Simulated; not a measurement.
YSb (Fm-3m) under several functionals

**The experiment to reproduce.**

From “Magnetoresistance and Shubnikov-de Hass oscillation in YSb”, 2016, arxiv:1604.05912, for a powder of YSb: lattice constant a 6.1628 ± 0.0006 Å.

Plane-wave DFT with scalar-relativistic PAW potentials. The same structure was relaxed (cell and atoms, symmetry kept) in separate runs at each level. No spin polarisation.

```tsv
level	cutoff (eV)	k mesh	V (Å³/atom)	a (Å)	B0 (GPa)
LDA	420	12×12×12	27.827	6.061	–
PBEsol	420	12×12×12	28.611	6.117	66
PBE+D3(BJ)	420	12×12×12	28.719	6.125	–
r2SCAN	500	12×12×12	29.927	6.209	63
```

Problem. Where does PBE (420 eV, k mesh 12×12×12) fall?

Solution. V (Å³/atom) 29.853, a (Å) 6.204. Its volume is between those of PBE+D3(BJ) and r2SCAN. The usual order of volumes, LDA < PBEsol < PBE, holds here (27.827, 28.611, 29.853 Å³/atom). As a rule LDA overbinds; PBEsol, built on the gradient expansion of slowly varying densities, lies between LDA and PBE; PBE's stronger gradient term for exchange weakens bonds. Adding D3 to PBE changes the volume by -3.8 %; the term is attractive, so it pulls cells in. In metals the pairwise form ignores screening by the conduction electrons, so it can pull in too far. r2SCAN lies 0.2 % over PBE in volume. B0 goes from 65.6 to 63.2 GPa as the volume grows by 4.6 %; on one curve with B' = 4.0 the volume alone, B ∝ V^(−B'), would give 54.9 GPa, and the rest of the difference is the functional's own stiffness.

For PBE: Measured lattice constant a of YSb: 6.1628 Å (powder; “Magnetoresistance and Shubnikov-de Hass oscillation in YSb”, 2016, arxiv:1604.05912). This calculation gives 6.204 Å (+0.7 %). 2 values of this kind are on record (6.1628 to 6.163 Å); this one was drawn at random, those with a stated uncertainty first. The calculations are for 0 K without zero-point motion.

Spin-orbit coupling is left out, which matters for the bands of heavy elements.

Wall time of the runs with 2 atoms in the input, where recorded: PBEsol single point (4 runs), 2.9 to 3.4 s each on one thread; PBE cell relaxation, 12 s on 2 threads; PBEsol cell relaxation, 16 s on one thread; LDA cell relaxation, 20 s on one thread; PBE+D3(BJ) cell relaxation, 20 s on one thread; r2SCAN single point (7 runs), 18 to 26 s each on one thread; r2SCAN cell relaxation, 1.7 min on one thread. They ran on various Arm Neoverse and Intel Xeon processors. The times give a sense of scale, and aren't a controlled comparison. The hosts were shared with other jobs. The program was a development build.
